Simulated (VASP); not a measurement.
Wanted: the native input for a VASP 6.6.1 run.

```
Task                   : single point
Functional             : PBEsol
Potentials or basis    : VASP PAW PBE potentials, release 64 (Si, O, N)
Cutoff                 : 900 eV
k mesh                 : 7 × 7 × 7
Occupations            : gaussian, width 0.05 eV
Spin                   : no spin polarisation
Further INCAR settings : ADDGRID = False; ALGO = Normal; EDIFF = 1e-08
```

The structure of Si2N2O (Sinoite) lies in POSCAR:

```
Si2N2O
1.0
    4.4345000000     -2.7465000000      0.0000000000
    4.4345000000      2.7465000000      0.0000000000
    0.0000000000      0.0000000000      4.8490000000
Si O N
4 2 4
Direct
    0.0327150000      0.3132170000      0.2437050000
    0.9546230000      0.6717950000      0.7300690000
    0.6838960000      0.9511570000      0.2380280000
    0.3355470000      0.0096600000      0.7458680000
    0.7771300000      0.2224410000      0.2793410000
    0.2073350000      0.7847830000      0.7801690000
    0.1029240000      0.3148440000      0.9005620000
    0.9145430000      0.6550820000      0.3864080000
    0.6521980000      0.9094290000      0.8792720000
    0.3567230000      0.0732840000      0.3779720000
```

The cell isn't the ideal one: grid = ENCUT=900 k=7x7x7 ISMEAR=0 SIGMA=0.05 PREC=Accurate EDIFF=1e-08 LREAL=False ADDGRID=False LASPH=True; atoms moved at random, drawn with an rms of 0.1 Å.

These files were run (other wordings do the same):

INCAR

```
PREC = Accurate
ENCUT = 900
EDIFF = 1E-8
ISMEAR = 0
SIGMA = 0.05
LREAL = False
LASPH = True
NELM = 100
ALGO = Normal
ISIF = 2
LWAVE = False
LCHARG = False
GGA = PS
ADDGRID = False
```

KPOINTS

```
Automatic mesh
0
Gamma
  7 7 7
```

Potentials or basis: VASP PAW PBE potentials, release 64 (Si, O, N).

Command:

```bash
$ cat potpaw_PBE.64/Si/POTCAR potpaw_PBE.64/O/POTCAR potpaw_PBE.64/N/POTCAR > POTCAR
$ mpirun -np 1 vasp_std > vasp.out
```

It gave:

```json
{
  "Pressure": "4.8 GPa",
  "Largest force": "4.027 eV/Å",
  "Band gap on the k mesh": "4.97 eV, indirect (least direct gap 4.99 eV)"
}
```

Caveat: the PAW data sets were made with another functional, which shifts forces and pressure a little; an odd mesh through Γ misses points on the zone boundary, where band edges often lie.

Wall time 14 min on 1 thread of Intel(R) Xeon(R) 6975P-C (Granite Rapids), with other jobs on the host, peak memory 1.1 GiB.
